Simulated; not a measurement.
## Structures of MgTe: which is lowest?

Plane-wave DFT with scalar-relativistic PAW potentials, cutoff 500 eV, Γ-centred meshes chosen by cell and gap, Gaussian smearing with energies taken to zero width. Every cell was relaxed (cell and atoms) in a run of its own, within the symmetry of its start. Functional: r2SCAN.

Relaxed structures (starts from databases or built by putting these elements on another compound's sites):
A. P6_3mc, 4 atoms in the computed cell, a = 4.577 Å, c = 7.454 Å; sites (symmetry × multiplicity) Mg 3m. × 2, Te 3m. × 2; start: database
B. Fm-3m, 2 atoms in the computed cell, a = 5.951 Å; sites (symmetry × multiplicity) Mg m-3m × 4, Te m-3m × 4; start: database

Problem. Rank them by energy. Could pressure change the order?

Solution.
```tsv
structure	group	E − E(lowest) (meV/atom)	V (Å³/atom)	gap on mesh (eV)
A	P6_3mc	0.0	33.81	3.16
B	Fm-3m	72	26.34	1.00
```

A is lowest, 72 meV/atom under B. B is denser by 7.47 Å³/atom, so pressure favours it: ΔE/ΔV, with ΔE in eV and 1 eV/Å³ = 160.2 GPa, gives about 1.5 GPa for equal enthalpy if both cells were rigid, a rough figure since the two compress differently. Other structures may lie lower than all of these, and vibrations aren't counted.

Spin-orbit coupling is left out, which matters for the bands of heavy elements.

Cost: of two timed runs behind this (r2SCAN cell relaxation; inputs of 2 to 4 atoms), the shorter took 14 s of wall time and the longer 41 s, on one thread of Arm Neoverse V1 or Intel Xeon 6975P-C (Granite Rapids). Launch command: `dft run input.yaml --threads 1 --pin off --max-ram 2560MiB --backend cpu --events-out ev --progress --plain --runs-dir out`. The hosts were shared, so the times are rough. The program was a development build.
